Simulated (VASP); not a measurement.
Set up this calculation in VASP 6.6.1, as the native input.

```yaml
Task: single point
Functional: PBE
Potentials_or_basis: VASP PAW PBE potentials, release 64 (V_sv, O)
Cutoff: 520 eV
k_mesh: 5 × 6 × 5
Occupations: gaussian, width 0.011 eV
Spin: collinear spin, ferromagnetic start
Starting_moments: "[2.0, 2.0, 2.0, 2.0, 0.0, 0.0, 0.0, 0.0, 0.0, 0.0, 0.0, 0.0] μB"
Further_INCAR_settings: ALGO = Normal; EDIFF = 1e-06; NBANDS = 66
```

The structure of VO2 lies in POSCAR:

```
VO2
1.0
    5.4364849039      0.0000000000      0.0000000000
    0.0000000000      4.5049560000      0.0000000000
   -2.0368015928      0.0000000000      5.0376292691
V O
4 8
Direct
    0.2491670000      0.0042160000      0.2451840000
    0.7508330000      0.5042160000      0.2548160000
    0.7508330000      0.9957840000      0.7548160000
    0.2491670000      0.4957840000      0.7451840000
    0.4008060000      0.2986290000      0.1009500000
    0.5991940000      0.7986290000      0.3990500000
    0.5991940000      0.7013710000      0.8990500000
    0.4008060000      0.2013710000      0.6009500000
    0.1001550000      0.7983150000      0.9009400000
    0.8998450000      0.2983150000      0.5990600000
    0.8998450000      0.2016850000      0.0990600000
    0.1001550000      0.7016850000      0.4009400000
```

The cell is a database's computed one.

One way to write it, as run:

INCAR

```
SYSTEM = VO2
  PREC = Accurate
  ENCUT = 520
  EDIFF = 1E-6
  ISMEAR = 0
  SIGMA = 0.011
  LREAL = .False.
  LASPH = .True.
  NELM = 120
  ALGO = Normal
  ISIF = 2
  LWAVE = .False.
  LCHARG = .True.
  ISPIN = 2
  MAGMOM = 2 2 2 2 0 0 0 0 0 0 0 0
  LORBIT = 11
  LMAXMIX = 4
  GGA = PE
  LELF = .True.
  LVHAR = .True.
  NBANDS = 66
```

KPOINTS

```
regular mesh
0
Gamma
  5 6 5
  0 0 0
```

Potentials or basis: VASP PAW PBE potentials, release 64 (V_sv, O).

Run with:

```bash
$ cat potpaw_PBE.64/V_sv/POTCAR potpaw_PBE.64/O/POTCAR > POTCAR
$ mpirun -np 1 vasp_std > vasp.out
```

Results of the run:

```
Pressure                                              : -7.6 GPa
Largest force                                         : 0.293 eV/Å
Band gap on the k mesh                                : none (metal or under the smearing width)
Net moment                                            : 4.00 μB per cell
Site moments                                          : V +1.08; O -0.07 μB
Valence electrons inside the program's atomic spheres : V 11.40; O 5.03, 5.02
```

Caveat: semilocal functionals often make such compounds metallic where correlation or magnetic order opens a gap, which also shifts bond lengths.

Run time: 15 min on 1 thread of Intel(R) Xeon(R) Platinum 8375C CPU @ 2.90GHz (Ice Lake), with other jobs on the host, peak memory 0.65 GiB.
